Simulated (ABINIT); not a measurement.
HgSe:

```
CELL_PARAMETERS angstrom
0.00000 2.90461 2.90461
2.90461 0.00000 2.90461
2.90461 2.90461 0.00000
ATOMIC_POSITIONS crystal
Hg 0.00000 0.00000 0.00000
Se 0.50000 0.50000 0.50000
```

Measurements of this composition are mostly on another form, of space group No. 216.

Program: ABINIT 10.8.3 (patched build). Alike in all runs: task single point; potentials or basis JTH PAW PBE v2.0; no spin polarisation; cell as given; k mesh 8 × 8 × 8; cutoff (eV) 626; smearing fermi-dirac 0.05 eV.

Order these runs on this cell by their pressure, lowest first.
A. level PW91
B. level WC
C. level revPBE
D. level BLYP
E. level LDA

E (-6.2 GPa), B (-4.0 GPa), A (-0.5 GPa), C (1.2 GPa), D (4.5 GPa).

Caveats: the PAW data sets were made with another functional, which shifts forces and pressure a little.

Cost: 5 timed runs behind this (inputs of 2 atoms) needed 61 to 95 s of wall time each (median 77 s), on one thread of Arm Neoverse N1. The hosts were shared with other jobs.
